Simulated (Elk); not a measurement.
The system is MgO.

```
Mg O
1.0
     0.00000    2.09700    2.09700
     2.09700    0.00000    2.09700
     2.09700    2.09700    0.00000
Mg O
1 1
Direct
  0.00000 0.00000 0.00000
  0.50000 0.50000 0.50000
```

The cell is a database's computed one.

Base run:

| Property | Result |
| --- | --- |
| Program | Elk 11.2.3 (patched build) |
| Functional | LDA |
| Potentials or basis | APW+lo |
| rgkmax | 8 |
| k mesh | 11 × 11 × 11 |
| Occupations | fermi-dirac, width 0.05 eV |
| Spin | no spin polarisation |

Its results: band gap on the k mesh 4.78 eV, direct.

After a change of settings the same cell gave: band gap on the k mesh 7.16 eV, direct. Which change was it?
A. functional from LDA to PBE
B. functional from LDA to PBEsol
C. functional from LDA to TB-mBJ

C.

Caveats: this is a model potential without an energy functional, so only levels have meaning (some runs).

Time and hardware: 4 timed runs behind this (inputs of 2 atoms) took 9.9 to 48 s of wall time each, on 2 threads of Arm Neoverse V2. Among them: LDA band structure, 9.9 s; TB-mBJ band structure, 48 s. Each time covers all that its run computed. The hosts were shared, so the times are rough.
